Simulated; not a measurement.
Could TiRh$_{3}$ exist in this structure?

Plane-wave DFT with scalar-relativistic PAW potentials. The crystal relaxes under PBE to Pm-3m with a = 3.848 Å, 14.25 Å³/atom. No spin polarisation.

```cif
data_structure
_symmetry_space_group_name_H-M 'P 1'
_symmetry_Int_Tables_number 1
_cell_length_a 3.8484
_cell_length_b 3.8484
_cell_length_c 3.8484
_cell_angle_alpha 90.000
_cell_angle_beta 90.000
_cell_angle_gamma 90.000
_cell_volume 57.00
loop_
_atom_site_label
_atom_site_type_symbol
_atom_site_fract_x
_atom_site_fract_y
_atom_site_fract_z
_atom_site_occupancy
Ti1 Ti 0.00000 0.00000 0.00000 1
Rh1 Rh 0.00000 0.50000 0.50000 1
Rh2 Rh 0.50000 0.00000 0.50000 1
Rh3 Rh 0.50000 0.50000 0.00000 1
```

Question: Test it against the elements, against displacements at the zone centre and against strain.

Answer:
- Energy over the elements: -0.627 eV/atom (PBE, standard states in the same functional, gases uncorrected)
- Optical modes at Γ: all 9 real, 170 to 225 cm⁻¹ (PBEsol, no gap at this level, so no LO-TO term)
- Least eigenvalue of the elastic tensor: 180 GPa (PBEsol, smearing 0.15 eV on a cell relaxed with it; where the run has no gap this value hangs on mesh and smearing)

It passes all three tests. So it is a local minimum against everything tried and bound against the elements. Modes at other wave vectors, other structures and decomposition into other compounds weren't tested here. The modes and the tensor belong to cells relaxed at their own level (13.74 Å³/atom for the tensor), not to the cell shown; modes and shear constants soften as a cell grows, so the larger cell shown may fail a test that the smaller one passes.

Spin polarisation was left out, and a magnetic state may lie lower.

Timing: 7 timed runs behind this took 2 s to 4.6 min of wall time each (median 5.6 s), on 1 to 4 threads of Arm Neoverse V2 or Intel Xeon Platinum 8559C (Emerald Rapids), where recorded. Among them: PBE cell relaxation (4 atoms), 27 s on one thread; PBEsol elastic-constant run (4 atoms), 1.7 min on one thread; PBEsol phonon run, 4.6 min on one thread. Each time covers all that its run computed. Some hosts were shared with other jobs. The program was a development build.
